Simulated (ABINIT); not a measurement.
## TiAu: single point with LDA

The system is TiAu.

```xyz
2
Lattice="2.9865 0.0000 0.0000 -1.4932 2.5864 0.0000 0.0000 0.0000 4.5540" Properties=species:S:1:pos:R:3 pbc="T T T"
Au    0.1354    1.6957    2.3326
Ti   -0.0175    0.0150   -0.0415
```

The cell comes from a database or a generator and needn't be the stable form of this composition.

The cell isn't the ideal one: atoms moved at random.

```
Program             : ABINIT 10.8.3 (patched build)
Task                : single point
Functional          : LDA
Potentials or basis : JTH PAW LDA v2.0
Cutoff              : 544 eV
k mesh              : 8 × 8 × 4
Occupations         : fermi-dirac, width 0.05 eV
Spin                : no spin polarisation
```

The pressure is -10.3 GPa. The largest force is 0.530 eV/Å. The band gap on the k mesh is none (metal or under the smearing width) and the valence electrons inside the program's atomic spheres are Au 9.54; Ti 10.12.

Forces on the atoms (eV/Å):
```
Au  -0.271  0.049 -0.453
Ti   0.271 -0.049  0.453
```

Stress tensor (GPa, compression positive):
```
-10.59   2.09   0.74
  2.09  -9.33  -0.13
  0.74  -0.13 -10.90
```

Levels at points of the mesh, in eV from the Fermi level:
```csv
k point,band 7,band 8,band 9,band 10,band 11,band 12,band 13,band 14,band 15,band 16
"(0.00, 0.00, 0.00)",-4.72,-4.69,-3.88,-3.67,-0.99,0.20,0.79,0.82,2.07,2.30
"(0.50, 0.00, 0.00)",-5.01,-4.26,-2.57,-2.31,-0.87,-0.47,0.60,2.12,3.09,4.09
"(0.00, 0.50, 0.00)",-5.04,-4.28,-2.57,-2.25,-0.77,-0.46,0.59,2.11,3.08,4.11
"(0.50, 0.50, 0.00)",-5.16,-4.40,-2.56,-2.02,-0.50,-0.31,0.61,2.24,3.08,4.16
"(0.00, 0.00, 0.50)",-4.77,-4.73,-4.62,-3.82,-3.78,-0.13,1.00,1.07,2.07,2.20
"(0.50, 0.00, 0.50)",-4.94,-4.08,-2.58,-1.40,-0.99,0.31,0.86,1.38,2.51,3.08
"(0.00, 0.50, 0.50)",-4.90,-4.11,-2.58,-1.42,-1.11,0.41,0.87,1.40,2.56,3.09
"(0.50, 0.50, 0.50)",-4.73,-4.13,-2.58,-1.61,-1.46,0.74,0.86,1.33,2.75,3.10
```

Wall time 69 s on 1 thread of Intel(R) Xeon(R) 6975P-C (Granite Rapids), on a shared host, peak memory 0.15 GiB.

The run has no spin-orbit coupling, so splittings on Au are missing.
